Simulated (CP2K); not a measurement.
Runs of CP2K 2026.2 on Rh. Symmetry: Fm-3m, No. 225, cubic system. Conventional cell: a = 3.796 Å, b = 3.796 Å, c = 3.796 Å, α = 90.00°, β = 90.00°, γ = 90.00°. Rh (site symmetry m-3m) is surrounded by 12 Rh at 2.68 Å. 

```tsv
level	cutoff of the non-local correlation (Ry)	gap on the mesh (eV)	pressure (GPa)
vdW-DF2	300	none	33.1
revPBE	-	none	12.9
r2SCAN	-	none	(b)
WC	-	none	1.1
PBEsol	-	none	-1.2
LDA	-	none	(a)
```

Alike in all rows: task band structure; potentials or basis POTENTIAL_UZH Rh GTH-PBE-q17; TZVP-MOLOPT-PBE-GTH basis; no spin polarisation; cell as given; k mesh 12 × 12 × 12; smearing fermi-dirac 0.05 eV.

Question: Fill in the values left out.

Answer: (a) -7.0; (b) 2.4.

Caveats: the potentials were made for another functional, which shifts forces and pressure; the basis of atomic orbitals isn't converged, which shifts pressures, moduli and gaps; the pressure on the cell as given is tens of GPa (some runs).

A k mesh can miss the band edges, and the runs leave out spin-orbit coupling on Rh.

A gap of «none» marks a metal or a gap under the smearing width.

Runs at the PBE level aren't shown here.

Wall times: PBEsol band structure, 2 min; LDA band structure, 2 min; revPBE band structure, 2 min; WC band structure, 2 min; vdW-DF2 band structure, 2.2 min; r2SCAN band structure, 4.4 min. They ran on one thread of Arm Neoverse V2. The times give a sense of scale, and aren't a controlled comparison. The hosts were shared with other jobs, which can slow a run.
